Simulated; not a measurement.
# LaZn3P3 — Zn-67 NMR of the central transition

Cell: a computed structure from the Materials Project (it need not be an observed phase), taken as it stands.

Space group P6_3/mmc (No. 194); a = 4.0490, c = 20.1838 Å, γ = 120.00°.

```csv
site,Wyckoff,site symmetry,x,y,z
La,2a,-3m.,0.0000,0.0000,0.5000
Zn3,2d,-6m2,0.6667,0.3333,0.2500
Zn5,4f,3m.,0.6667,0.3333,0.6312
P9,4f,3m.,0.6667,0.3333,0.0896
P13,2c,-6m2,0.6667,0.3333,0.7500
```

One atom of each set is listed.

The numbers come from a DFT calculation (PBE, plane waves and PAW, scalar-relativistic, 420 eV cutoff, Γ-centred 8×8×2 k-points, Fermi–Dirac smearing 0.02 eV).

Zn-67 has I = 5/2 and Q = 122.0 mb (Pyykkö 2018); at 16.4 T its Larmor frequency is ν₀ = 43.8 MHz. Only the quadrupole interaction is simulated: positions count from each site's isotropic chemical shift, and shift anisotropy, dipolar and J coupling are left out, though they dominate static lines narrower than about 10 kHz.

(1) What does the Zn-67 spectrum (static powder) show for each site?

Answers

(1) 

```
site                        first shell  C_Q (MHz)     η  P_Q (MHz)  δ_QIS (ppm)  breadth (kHz)
 Zn3  3 P at 2.34 Å; also 2 P at 3.24 Å       39.2  0.00       39.2        -4803           1095
 Zn5                 4 P at 2.40–2.48 Å      -2.80  0.00       2.80        -24.6           5.61
```

δ_QIS = −(ν_Q²/30ν₀²)[I(I+1) − 3/4](1 + η²/3) × 10⁶ ppm with ν_Q = 3|C_Q|/[2I(2I−1)]; it falls as 1/B₀² in ppm, and the breadth as 1/B₀ in kHz.

An axis of threefold or higher order runs through Zn3 and Zn5, so V_zz lies along it and η is zero.

With a gap of 0.2 eV on this mesh, small gradients can still move by 0.1 × 10²¹ V/m² or more as the k-mesh gets denser.

Hardware: 1 thread of Intel Xeon 6975P-C (Granite Rapids) (x86_64; 16 cores open to the job, memory cap 2.5 GiB, no GPU), a shared host with a load of 0.6 a core. Wall time 25 s, CPU time 25 s, peak memory 0.84 GiB.
